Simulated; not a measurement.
**Deforming EuS**

```yaml
crystal:
  lattice:
    - [0.00000, 2.97850, 2.97850]
    - [2.97850, 0.00000, 2.97850]
    - [2.97850, 2.97850, 0.00000]
  atoms:
    - { symbol: Eu, position: [0.00000, 0.00000, 0.00000] }
    - { symbol: S, position: [0.50000, 0.50000, 0.50000] }
```

Atoms are numbered in the order listed.

The conventional cell has a = 5.957 Å, b = 5.957 Å, c = 5.957 Å, α = 90.00°, β = 90.00°, γ = 90.00°. Eu (atom 1) is surrounded by 6 S at 2.98 Å. S (atom 2) is surrounded by 6 Eu at 2.98 Å.

The cell is COD entry 1010394, as deposited and not checked against the literature; nothing was relaxed. It is an old determination, and later ones may differ.

Semilocal functionals without a Hubbard term describe localised f shells poorly; where the shell is localised, the real material differs.

The magnetic state is the one reached from the start moments; no search over orders was made, so it needn't be the ground state.

Spin–orbit coupling is left out, though it moves levels of the heavy atoms by tenths of an eV or more.

All numbers below come from DFT, PBE, all-electron LAPW, scalar-relativistic.

The runs use a Γ-centred 10×10×10 k mesh, Fermi–Dirac smearing of 0.05 eV, basis error target 0.25 meV/atom, spin-polarised from start moments Eu1 7 μB.

The unchanged cell is at -2.39 GPa, so energy changes include a term −P ΔV where the volume moves.

In a metal, stresses and small energies carry noise from the k mesh.

x, y and z are the Cartesian axes of the cell as listed; fractional coordinates follow a strain, and an engineering shear is twice the off-diagonal strain component.

(1) One change gave: energy change +2 meV/atom; stress change (xx, yy, zz, yz, xz, xy) 0.01, 0.01, -0.02, 0.00, 0.00, 0.85 GPa, compression positive; moment 6.99 → 6.99 μB. Which change was it?
A. xy engineering shear strain of -3 %
B. atom 2 (S) moved by (0.1155, 0.1155, 0.1155) Å
C. x and y strained by +1 %, z held

Results:

(1) A. For x and y strained by +1 %, z held: energy change +10 meV/atom; stress change (xx, yy, zz, yz, xz, xy) -1.05, -1.05, -0.18, 0.00, 0.00, 0.00 GPa, compression positive; moment 6.99 → 6.99 μB. For atom 2 (S) moved by (0.1155, 0.1155, 0.1155) Å: energy change +29 meV/atom; stress change (xx, yy, zz, yz, xz, xy) 0.76, 0.76, 0.76, -0.14, -0.14, -0.14 GPa, compression positive; change of the force on S2 (-0.330, -0.330, -0.330) eV/Å; moment 6.99 → 6.99 μB.

Time and hardware: 4 timed runs behind this (inputs of 2 atoms) took 84 s to 3.4 min of wall time each, on one thread (processor not recorded). Launch command: `dft run input.yaml --threads 1 --pin off --max-ram 3072MiB --backend cpu --events-out ev --progress --plain --runs-dir out`. The program was a development build.
